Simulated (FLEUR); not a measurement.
Here is a FLEUR MaX-R8.1 (later development tree) calculation.

File inp.xml:

```xml
<?xml version="1.0" encoding="UTF-8" standalone="no"?>
<fleurInput fleurInputVersion="0.39">
   <comment>
      NdAs                                                                                                
   </comment>
   <calculationSetup>
      <cutoffs Kmax="4.22" Gmax="13.1" GmaxXC="13.1" numbands="0"/>
      <scfLoop itmax="60" minDistance="0.00001" maxIterBroyd="15" imix="Anderson" alpha="0.05" precondParam="0.0" spinf="2.0" sdNocoIR="T"/>
      <coreElectrons ctail="T" frcor="F" kcrel="0" coretail_lmax="0"/>
      <xcFunctional name="pbe" relativisticCorrections="F"/>
      <magnetism jspins="2"/>
      <soc l_soc="F" theta="0.0" phi="0.0" spav="F"/>
      <expertModes spex="0" secvar="F"/>
      <geometryOptimization l_f="T" forcealpha="1.0" forcemix="BFGS" epsdisp="0.0005" epsforce="0.0002"/>
      <ldaU l_linMix="F" mixParam="0.05" spinf="1.0"/>
   </calculationSetup>
   <cell>
      <bzIntegration valenceElectrons="35.0" mode="hist" fermiSmearingEnergy="0.00183747">
         <kPointListSelection listName="default-1"/>
         <!-- k-points included here -->
         <xi:include xmlns:xi="http://www.w3.org/2001/XInclude" href="kpts.xml"> </xi:include>
      </bzIntegration>
      <!-- symmetry operations included here -->
      <xi:include xmlns:xi="http://www.w3.org/2001/XInclude" href="sym.xml"> </xi:include>
      <bulkLattice scale="1.0">
         <bravaisMatrix>
            <row-1>    0.0000000000000000     5.6294941251833999     5.6294941251833999</row-1>
            <row-2>    5.6294941251833999     0.0000000000000000     5.6294941251833999</row-2>
            <row-3>    5.6294941251833999     5.6294941251833999     0.0000000000000000</row-3>
         </bravaisMatrix>
      </bulkLattice>
   </cell>
   <atomSpecies>
      <species name="Neodymium 4.501" element="Nd" atomicNumber="60">
         <mtSphere radius="2.66" gridPoints="879" logIncrement="0.015"/>
         <atomicCutoffs lmax="11" lnonsphr="8"/>
         <electronConfig flipSpins="F">
            <coreConfig>(1s1/2) (2s1/2) (2p1/2) (2p3/2) (3s1/2) (3p1/2) (3p3/2) (4s1/2) (3d3/2) (3d5/2) (4p1/2) (4p3/2) (4d3/2) (4d5/2)</coreConfig>
            <valenceConfig>(5s1/2) (5p1/2) (5p3/2) (6s1/2) (4f5/2) (4f7/2)</valenceConfig>
            <stateOccupation state="(4f5/2)" spinUp="1.7142857142857" spinDown="0.0"/>
            <stateOccupation state="(4f7/2)" spinUp="2.2857142857143" spinDown="0.0"/>
         </electronConfig>
         <energyParameters s="6" p="5" d="5" f="4"/>
         <lo type="SCLO" l="0" n="5" eDeriv="0"/>
         <lo type="HELO" l="1" n="6" eDeriv="0"/>
         <lo type="HELO" l="1" n="6" eDeriv="1"/>
         <lo type="SCLO" l="2" n="5" eDeriv="2"/>
         <lo type="SCLO" l="3" n="4" eDeriv="2"/>
      </species>
      <species name="Arsenic (As)" element="As" atomicNumber="33">
         <mtSphere radius="2.32" gridPoints="793" logIncrement="0.016"/>
         <atomicCutoffs lmax="10" lnonsphr="8"/>
         <electronConfig flipSpins="F">
            <coreConfig>(1s1/2) (2s1/2) (2p1/2) (2p3/2) (3s1/2)</coreConfig>
            <valenceConfig>(3p1/2) (3p3/2) (4s1/2) (3d3/2) (3d5/2) (4p1/2) (4p3/2)</valenceConfig>
            <stateOccupation state="(4p1/2)" spinUp="0.500000" spinDown="0.500000"/>
            <stateOccupation state="(4p3/2)" spinUp="1.000000" spinDown="1.000000"/>
         </electronConfig>
         <energyParameters s="4" p="4" d="3" f="4"/>
         <lo type="SCLO" l="1" n="3" eDeriv="0"/>
         <lo type="SCLO" l="1" n="3" eDeriv="1"/>
         <lo type="HELO" l="2" n="4" eDeriv="0"/>
         <lo type="HELO" l="2" n="4" eDeriv="1"/>
         <lo type="SCLO" l="0" n="4" eDeriv="2"/>
         <lo type="SCLO" l="3" n="4" eDeriv="2"/>
      </species>
   </atomSpecies>
   <atomGroups>
      <atomGroup species="Neodymium 4.501">
         <relPos label="                   1">.0000000000 .0000000000 .0000000000</relPos>
         <force calculate="T" relaxXYZ="TTT"/>
      </atomGroup>
      <atomGroup species="Arsenic (As)">
         <relPos label="                   2">1.000/2.000 1.000/2.000 1.000/2.000</relPos>
         <force calculate="T" relaxXYZ="TTT"/>
      </atomGroup>
   </atomGroups>
   <output dos="F" band="F" slice="F">
      <checks vchk="F" cdinf="F"/>
      <bandDOS minEnergy="-.5*Htr" maxEnergy="0.5*Htr" sigma="0.015" storeEVData="T"/>
      <vacuumDOS vacdos="F" integ="F" star="F" nstars="0" locx1="0.0" locy1="0.0" locx2="0.0" locy2="0.0" nstm="0" tworkf="0.0"/>
      <unfoldingBand unfoldBand="F" supercellX="1" supercellY="1" supercellZ="1"/>
      <plotting iplot="0" polar="F">
         <plot TwoD="T" vec1="  1.0  0.0  0.0" vec2="  0.0  1.0  0.0" vec3="  0.0  0.0  1.0" zero="  0.0  0.0  0.0" file="plot"/>
      </plotting>
      <chargeDensitySlicing numkpt="0" minEigenval="0.0" maxEigenval="0.0" nnne="0" pallst="F"/>
      <specialOutput eonly="F"/>
      <moessbauerParams electricFieldGradient="T" isomerShift="T" coreHyperfine="T" valenceHyperfine="T"/>
      <magneticCircularDichroism mcd="F" energyLo="-10.0" energyUp="0.0"/>
   </output>
  <!-- We include the file relax.xml here to enable relaxations (see documentation) -->
  <xi:include xmlns:xi="http://www.w3.org/2001/XInclude" href="relax.xml"> <xi:fallback/> </xi:include>
</fleurInput>
```

Contents of crystal.txt:

```
NdAs
&input cartesian=F /
0.0000000000  2.9790000000  2.9790000000
2.9790000000  0.0000000000  2.9790000000
2.9790000000  2.9790000000  0.0000000000
1.8897261246
1.0 1.0 1.0

2
60 0.0000000000  0.0000000000  0.0000000000 : 4.501
33 0.5000000000  0.5000000000  0.5000000000

&kpt div1=8 div2=8 div3=8 gamma=T /
```

Potentials or basis: all-electron, FLAPW.

Run with:

```bash
$ inpgen -f crystal.txt -profile fastHighL
$ # inp.xml edited to the form shown
$ fleur_MPI
```

Task: What does it give for the net moment?

Result: 3.01 μB per cell.

Task: What does it give for the band gap on the k mesh?

Result: None (metal or under the smearing width).

Task: What does it give for the site moments?

Result: Nd +3.10; As -0.14 μB.

Core levels (eV from the Fermi level):
```
atom                                                                                                                                                                                                      levels
1 Nd  1s1/2 -43361.2, 2s1/2 -7008.7, 2p1/2 -6630.1, 2p3/2 -6110.0, 3s1/2 -1520.3, 3p1/2 -1358.6, 3p3/2 -1254.9, 4s1/2 -302.2, 3d3/2 -973.5, 3d5/2 -951.1, 4p1/2 -241.1, 4p3/2 -218.5, 4d3/2 -118.2, 4d5/2 -114.2
2 As                                                                                                                                   1s1/2 -11709.6, 2s1/2 -1479.7, 2p1/2 -1321.3, 2p3/2 -1284.7, 3s1/2 -183.7
```

Caveat: the magnetic or orbital state may not be the lowest; spin-orbit coupling is left out, which moves the levels of the heavy elements; without U or exact exchange the f levels are misplaced, which can close gaps and shift moments and volumes. The state reached can hang on the start; a lower one may exist.

Timing: the PBE single point behind this (2 atoms in its input) took 6.1 min on one thread of Arm Neoverse V2. Command: `inpgen -f crystal.txt -profile fastHighL; fleur_MPI`. The host was shared with other jobs.
